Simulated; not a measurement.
Here is a calculation.

The input input.yaml:

```yaml
crystal:
  lattice:
    - [-2.77855, 2.77855, 3.95655]
    - [2.77855, -2.77855, 3.95655]
    - [2.77855, 2.77855, -3.95655]
  atoms:
    - { symbol: W, position: [0.5, 0.5, 0.0] }
    - { symbol: Sr, position: [0.25, 0.75, 0.5] }
    - { symbol: Sr, position: [0.75, 0.25, 0.5] }
    - { symbol: Ni, position: [0.0, 0.0, 0.0], spin: 1.0 }
    - { symbol: O, position: [0.745, 0.745, 0.0] }
    - { symbol: O, position: [0.255, 0.255, 0.0] }
    - { symbol: O, position: [0.711, 0.227, 0.938] }
    - { symbol: O, position: [0.773, 0.711, 0.484] }
    - { symbol: O, position: [0.289, 0.773, 0.062] }
    - { symbol: O, position: [0.227, 0.289, 0.516] }
kpoints:
  mp_grid: { grid: [7, 7, 7] }
  band_path:
    path:
      - [0.0, 0.0, 0.0]
      - [0.0, 0.0, 0.5]
      - [-0.2465886711, 0.2465886711, 0.5]
      - [-0.3732943356, 0.3732943356, 0.3732943356]
      - [0.0, 0.0, 0.0]
      - [0.5, 0.5, -0.5]
      - [0.3732943356, 0.6267056644, -0.3732943356]
      - [0.0, 0.5, 0.0]
    npoints: 10
scf:
  occupations: { method: fermi_dirac, width: 0.05 }
hamiltonian:
  xc: lda
  pseudopotentials: { kind: all_electron, lapw: { basis_error: 0.002 } }
magnetization:
  spin_polarized: true
output:
  forces: true
  stress: true
  eigenvalues: true
```

Potentials or basis: all-electron LAPW, scalar-relativistic.

Launch:

```sh
$ dft run input.yaml --threads 8 --pin off --max-ram 28672MiB --backend cpu --events-out ev --progress --plain --runs-dir out
```

Q: Predict the band gap along the path.

A: 0.48 eV, indirect (least direct gap 0.62 eV).

Q: What does it give for the net moment?

A: 2.00 μB per cell.

Q: Predict the largest force.

A: 0.427 eV/Å.

Forces in eV/Å, atoms in the order of the input:
```
W    0.000  0.000  0.000
Sr   0.000  0.000  0.000
Sr   0.000  0.000  0.000
Ni   0.000  0.000  0.000
O    0.000  0.000 -0.427
O    0.000  0.000  0.427
O   -0.060 -0.021  0.000
O   -0.021  0.060  0.000
O    0.060  0.021  0.000
O    0.021 -0.060  0.000
```

Caveat: spin-orbit coupling is left out, which moves the levels of the heavy elements; a cell with one magnetic atom can't hold antiferromagnetic order, which such compounds often take. LDA gaps usually lie below the measured ones, often by a third to a half.

The LDA band structure behind this (10 atoms in its input) needed 1.8 min of wall time on 8 threads of Intel Xeon Platinum 8488C (Sapphire Rapids), with a peak memory of 3.8 GiB. The host was shared, so the time is rough. The program was a development build.
